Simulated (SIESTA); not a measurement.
MnPt3:

```
Pt Mn
1.0
     3.90000    0.00000    0.00000
     0.00000    3.90000    0.00000
     0.00000    0.00000    3.90000
Pt Mn
3 1
Direct
  0.50000 0.50000 0.00000
  0.50000 0.00000 0.50000
  0.00000 0.50000 0.50000
  0.00000 0.00000 0.00000
```

Base run:

| Quantity | Value |
| --- | --- |
| Program | SIESTA 5.4.2 |
| Functional | PBEsol |
| Potentials or basis | PseudoDojo 0.4 standard (PBEsol files) |
| Basis | TZP (energy shift 0.003 Ry; two zetas on semicore shells) |
| Grid cutoff | 800 Ry |
| Energy shift | 0.003 Ry |
| k mesh | 7 × 7 × 7 |
| Occupations | fermi-dirac, width 0.05 eV |
| Spin | collinear spin, ferromagnetic start |
| Starting moments | [0.0, 0.0, 0.0, 4.0] μB |

Its results: band gap on the k mesh none (metal or under the smearing width); pressure -3.0 GPa; net moment 4.22 μB per cell; site moments Pt +0.05; Mn +4.05 μB.

Task: After a change of settings the same cell gave: band gap on the k mesh none (metal or under the smearing width); pressure 19.3 GPa; net moment 4.51 μB per cell; site moments Pt +0.13; Mn +4.12 μB. Which change was it?
A. basis from TZP (energy shift 0.003 Ry; two zetas on semicore shells) to SZP (energy shift 0.003 Ry)
B. basis from TZP (energy shift 0.003 Ry; two zetas on semicore shells) to DZ (energy shift 0.003 Ry; two zetas on semicore shells)
C. basis from TZP (energy shift 0.003 Ry; two zetas on semicore shells) to TZDP (energy shift 0.003 Ry; two zetas on semicore shells)
D. basis from TZP (energy shift 0.003 Ry; two zetas on semicore shells) to SZ (energy shift 0.003 Ry)

Result: D.

Caveats: short orbitals over semicore shells can move pressures by several GPa; spin-orbit coupling is left out, which moves the levels of the heavy elements; the basis of atomic orbitals isn't converged, which shifts pressures, moduli and gaps; the basis has no polarisation orbitals (some runs).

Run times: 6 timed runs behind this (PBEsol band structure; inputs of 4 atoms) needed 46 s to 6.8 min of wall time each (median 2.7 min), on one thread of Arm Neoverse V2. Launch command of the longest: `siesta < MnPt3.fdf > MnPt3.out 2>&1`. The hosts were shared, so the times are rough.
